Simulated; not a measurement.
YSi2 on a mismatched substrate

Method: DFT PBEsol, scalar-relativistic, plane waves, PAW. Run with 420 eV cutoff, 12×12×14 k-mesh, Gaussian smearing of 0.10 eV, no spin polarisation.

Starting point, cell and atoms relaxed:

```
CELL_PARAMETERS angstrom
4.06250 0.00000 0.00000
-2.03125 3.51822 0.00000
0.00000 0.00000 3.90238
ATOMIC_POSITIONS crystal
Y 0.00000 0.00000 0.00000
Si 0.33333 0.66667 0.50000
Si 0.66667 0.33333 0.50000
```

The a-b plane is strained alike in both directions, as on a substrate, while c and the atoms relax within the symmetry that the strain leaves. Stress is positive in compression; energies are free energies at the smearing used, per atom. In a metal the modulus and the response of c depend on the k mesh and the smearing, and in simple metals such as Al they can be off by tens of per cent.

| strain (%) | c (Å) | σ in plane (GPa) | ΔE (meV/atom) |
| --- | --- | --- | --- |
| -3.0 | 3.9955 | 7.15 | 23.88 |
| -2.0 | 3.9611 | 4.68 | 10.15 |
| -1.0 | 3.9334 | 2.11 | 2.37 |
| +0.0 | 3.9024 | 0.02 | 0.00 |
| +1.0 | 3.8691 | -1.76 | 2.10 |
| +2.0 | 3.8314 | -3.31 | 8.03 |
| +3.0 | 3.7980 | -4.84 | 17.48 |

Get the biaxial modulus twice, from the stresses and from the energies of the innermost pair.

From stress: M = −Δσ/Δε = (2.11 − (-1.76)) / 0.020 = 193 GPa. Two in-plane directions each store σε/2, so the energy density is Mε²: M = (mean ΔE)/(V ε²) = 2.24 meV / (18.592 Å³ × 0.010²) × 0.16022 GPa Å³/meV = 193 GPa. The two agree.

How well does Mε², with M from the stresses, predict the outermost points?

20.2 meV predicted against 23.9 computed at -3.0 %; 20.2 meV predicted against 17.5 computed at +3.0 %. Compression costs more than stretching, the usual sign of bonds that stiffen as they shorten.

How does c respond, and up to what thickness can a film with 1 % or 2 % misfit stay coherent on a thick substrate?

c answers with ε_c = −0.82 ε. In an isotropic solid that ratio is 2ν/(1 − ν), so ν = r/(2 + r) = 0.29. A film of thickness h stores Mε²h per area, 19.3 mJ/m² per nm at 1 %. The Matthews–Blakeslee balance for pure edge misfit dislocations, h = b/(8πf(1 + ν)) × (ln(h/b) + 1), with b taken as the in-plane vector a = 4.06 Å, solved by iteration, gives 4.2 nm at f = 1 % and 1.4 nm at 2 %. This is an isotropic estimate in which the moduli cancel; the real Burgers vector, glide system, anisotropy and slow kinetics can shift it by a factor of a few, mostly upward.

Wall time of the runs with 3 atoms in the input, where recorded: PBEsol single point, 5.1 s; PBEsol cell relaxation (6 runs), 21 to 29 s each. They ran on one thread of Arm Neoverse V2. Launch command: `dft run input.yaml --threads 1 --pin off --max-ram 2560MiB --backend cpu --events-out ev --progress --plain --runs-dir out`. Each time covers all that its run computed. The hosts were shared, so the times are rough. The program was a development build.
